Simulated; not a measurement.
Calculated with an electronic-structure code: K$_{2}$PdCl$_{4}$, settings compared

Launch command:

```bash
dft run input.yaml --threads 1 --pin off --max-ram 2560MiB --backend cpu --events-out ev --progress --plain --runs-dir out
```

Input:

```yaml
crystal:
  lattice:
    - [6.9857486, 0.0, 0.0]
    - [0.0, 6.9857486, 0.0]
    - [0.0, 0.0, 4.06263394]
  atoms:
    - { symbol: Pd, position: [0.0, 0.0, 0.0] }
    - { symbol: Cl, position: [0.23, 0.23, 0.0] }
    - { symbol: Cl, position: [0.77, 0.23, 0.0] }
    - { symbol: Cl, position: [0.77, 0.77, 0.0] }
    - { symbol: Cl, position: [0.23, 0.77, 0.0] }
    - { symbol: K, position: [0.5, 0.0, 0.5] }
    - { symbol: K, position: [0.0, 0.5, 0.5] }
  symmetry: { tolerance: 0.0003 }
kpoints:
  mp_grid: { grid: [3, 3, 5], shift: [0, 0, 0] }
magnetization:
  spin_polarized: false
scf:
  occupations: { method: tetrahedron }
hamiltonian:
  pseudopotentials: { kind: paw }
  xc: r2scan
basis:
  ecutwfc: 500
output:
  forces: true
  stress: true
  eigenvalues: true
  write_density: true
  write_potential: true
  elf: true
  volumetric_format: npy
```

Origin of the cell: a database entry, scaled a little.

Output of this run (shortened):

```
SCF iter   1: F=—  HF=-14416.019310 eV  Δρ=5.58e-3  dr2=2.49e-2  dr2_τ=7.77e-2
SCF iter   2: F=—  HF=-14416.076633 eV  Δρ=2.85e-3  dr2=5.66e-3  dr2_τ=5.20e-4  defer=22
SCF iter   3: F=—  HF=-14416.076936 eV  Δρ=9.05e-4  dr2=1.58e-3  dr2_τ=1.36e-4  defer=22
SCF iter   4: F=—  HF=-14416.076693 eV  Δρ=2.58e-4  dr2=1.71e-4  dr2_τ=1.37e-5  defer=22
SCF iter   5: F=—  HF=-14416.076691 eV  Δρ=7.47e-5  dr2=9.38e-6  dr2_τ=2.33e-6  defer=22
SCF iter   6: F=—  HF=-14416.076835 eV  Δρ=2.24e-5  dr2=1.04e-6  dr2_τ=8.29e-8  defer=22
SCF iter   7: F=-14416.076836 eV  HF=-14416.076836 eV  Δρ=4.36e-6  dr2=6.68e-8  dr2_τ=3.84e-9
WARN: The input density's exchange-correlation potential varies sharply where the density is thin. Do not read a vacuum level from v_tot or v_xc, or from such a field of the output density. O […]
SCF 1 converged in 7 iterations: F = -14416.076836 eV  dr2 = 6.68e-8
SCF converged after 7 iterations
Stability not checked: this state was not tested for a lower state beside it, because cold or Methfessel-Paxton smearing, or corrected tetrahedra, fill the levels in a way that the test cannot read (fill_not_monotonic; […]
Free energy (F): -14416.076836 eV
Harris-Foulkes:  -14416.076836 eV  (|F-HF|=5.49e-8)
Internal energy: -14416.076836 eV  (E = F + TS)
E sigma→0 (E₀):  -14416.076836 eV
Fermi energy:    2.564330 eV
--- Per-component energies (eV) ---
  E_band       = -758.935923
  E_kinetic    = 1668.925072
  E_local      = -6668.085453  (includes V_loc(G=0)·N_el)
  E_nonlocal   = 356.545676
  E_hartree    = 2670.005558
  E_xc         = -845.695634
  E_vxc        = -1145.552167  (∫ρ·V_xc dr)
  E_paw        = -8013.859423  (= ΣΔE_a)
  E_vpaw       = -378.745105  (= ΣTr[D̂ρ^β])
  E_aug_tail   = 0.000251  (compensation charges beyond the density's cutoff)
  E_vtau       = 67.960225  (kinetic-family band-sum trace: ∫τ·v_τ [+ j·A + Jᵃ·Aᵃ] dr)
  E_ewald      = -3582.522799
  E_core_change = -1.390084  (= ΣΔE_core)
  E_smearing   = -0.000000  (= −TS)
  Σ components = -14416.076836   (vs F -14416.076836, Δ=0.00e0)
--- Forces (eV/Å), atoms counted from 1 ---
  atom   1  Pd     0.000000     0.000000     0.000000
  atom   2  Cl     0.406237     0.406237     0.000000
  atom   3  Cl    -0.406237     0.406237     0.000000
  atom   4  Cl    -0.406237    -0.406237     0.000000
  atom   5  Cl     0.406237    -0.406237     0.000000
  atom   6  K      0.000000    -0.000000     0.000000
  atom   7  K     -0.000000     0.000000     0.000000
  max |Σ_I F_I| component: 2.22e-16 eV/Å
--- Stress (GPa, compression-positive) ---
        2.500093       0.000000       0.000000
        0.000000       2.500093       0.000000
        0.000000       0.000000       0.382422
  P = ⅓ Tr σ = 1.7942 GPa (17.942 kbar)
```

The same input was run again with these changes:

1. `hamiltonian.xc` r2scan → pbesol
2. `basis.xc_grid` default → 4; `scf.occupations.method` tetrahedron → fermi_dirac; `scf.occupations.width` default → 0.05
3. `kpoints.mp_grid.grid` [3, 3, 5] → [2, 2, 3]; `hamiltonian.dispersion` default → d4; `hamiltonian.hubbard` default → { sites: [{ species: Pd, l: d, u_eff: 5.0 }], double_counting: fll }
4. `scf.max_iter` default → 5

```csv
run,end,SCF iterations,P (GPa),max force component (eV/Å),moment (μB),ΔE(σ→0) (meV/atom)
base,converged,7,1.79,0.406,–,0
1,converged,7,0.74,0.194,–,–
2,converged,7,1.79,0.406,–,0.00
3,converged,9,1.70,0.478,–,–
4,SCF not converged,5,–,–,–,–
```

Energies are compared only where functional, datasets, charge and starting cell are the same.

Not properties of the system: run 3 (too coarse or loose: `kpoints.mp_grid.grid` = [2, 2, 3]).

Caveats of the base run: forces and stress under tetrahedra may miss the slope of the energy; the exchange-correlation potential is rough where the density is thin.

Time of the base run: 14 s of wall time on 1 CPU thread(s) of a shared host, from the program's own first density.
